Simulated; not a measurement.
Runs of the program on SbAs. Symmetry: R3m, No. 160, trigonal system. The conventional cell has a = 4.065 Å, b = 4.065 Å, c = 11.150 Å, α = 90.00°, β = 90.00°, γ = 120.00°. Sb (site symmetry 3m) has 3 As at 2.73 Å as nearest neighbours. Around As (site symmetry 3m) lie 3 Sb at 2.73 Å. The cell is a database's computed one.

```tsv
level	cell	target pressure (GPa)	gap on the mesh (eV)	pressure (GPa)	relaxed volume (Å³/atom)
PBE	relaxed to 10 GPa	10	none	10.0	-
PBE+D3(BJ)-ATM	relaxed	-	none	0.0	25.20
PBE+D4	relaxed	-	none	0.0	25.03
PBE	relaxed	-	none	0.0	26.82
PBE	relaxed to 20 GPa	20	none	20.0	-
PBE	relaxed	0	none	0.0	26.82
PBE	relaxed to 5 GPa	5	none	5.0	-
PBE+D3(BJ)	relaxed	-	none	0.0	(a)
PBE	relaxed to 30 GPa	30	none	30.0	-
PBE	relaxed to 2 GPa	2	none	2.0	-
```

Alike in all rows: task relaxation of cell and atoms; potentials or basis built-in PAW; no spin polarisation; k mesh 8 × 8 × 8; cutoff (eV) 420; smearing fermi-dirac 0.05 eV.

Q: Fill in the values left out.

A: (a) 25.04.

Caveats: the plane-wave basis is chosen anew once the cell has moved, so the energies of steps on either side of that aren't comparable; pairwise dispersion overbinds metals, which lowers pressure and volume (some runs); the volume moved by over 15 % (some runs).

A k mesh can miss the band edges, and the runs leave out spin-orbit coupling on As, Sb.

A gap of «none» marks a metal or a gap under the smearing width.

Cost: 10 timed runs behind this (inputs of 2 atoms) took 19 to 33 s of wall time each (median 23 s), on 2 threads of Arm Neoverse V2. Of these: PBE+D3(BJ) cell relaxation, 22 s; PBE+D4 cell relaxation, 24 s; PBE cell relaxation (7 runs), 19 to 33 s each. Each time covers all that its run computed. The hosts were shared, and the program was a development build.
